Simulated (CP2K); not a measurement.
The system is MnBr2.

```xyz
3
Lattice="3.8200 0.0000 0.0000 -1.9100 3.3082 0.0000 0.0000 0.0000 6.1900" Properties=species:S:1:pos:R:3 pbc="T T T"
Br    1.9100    1.1027    4.6425
Br    0.0000    2.2055    1.5475
Mn    0.0000    0.0000    0.0000
```

Base run:

```yaml
Program: CP2K 2026.2
Functional: SCAN
Potentials_or_basis: POTENTIAL_UZH Br GTH-SCAN-q7, Mn GTH-SCAN-q15; TZVP-MOLOPT-SCAN-GTH, TZVP-MOLOPT-SR-GTH basis
Density_cutoff: 10204 eV
k_mesh: 8 × 8 × 5
Occupations: fermi-dirac, width 0.1 eV
Spin: collinear spin, ferromagnetic start
Starting_moments: "[0.0, 0.0, 4.0] μB"
```

Its results: band gap on the k mesh 2.99 eV, indirect (least direct gap 3.09 eV); pressure 0.4 GPa; net moment 5.00 μB per cell; site moments Br +0.08; Mn +4.85 μB; largest force 0.190 eV/Å.

The run is repeated on the same cell with these changes: functional from SCAN to TASK. What comes out?

Band gap on the k mesh 4.07 eV, indirect (least direct gap 4.17 eV); pressure 7.3 GPa; net moment 5.00 μB per cell; site moments Br +0.02; Mn +4.97 μB; largest force 0.018 eV/Å.

Caveats: the cell's inner coordinates are idealised or old, which leaves forces on the atoms; the basis of atomic orbitals isn't converged, which shifts pressures, moduli and gaps; the potentials were made for another functional, which shifts forces and pressure (some runs).

Not every run made on this cell is shown here.

Wall times with 3 atoms in the input: SCAN band structure, 1.9 min; TASK band structure, 2.9 min. They ran on one thread of Arm Neoverse V2. Launch command: `OMP_NUM_THREADS=1 cp2k.psmp -i mnbr2_bands.inp -o mnbr2_bands.out`. This isn't a like-for-like benchmark. The hosts were shared with other jobs.
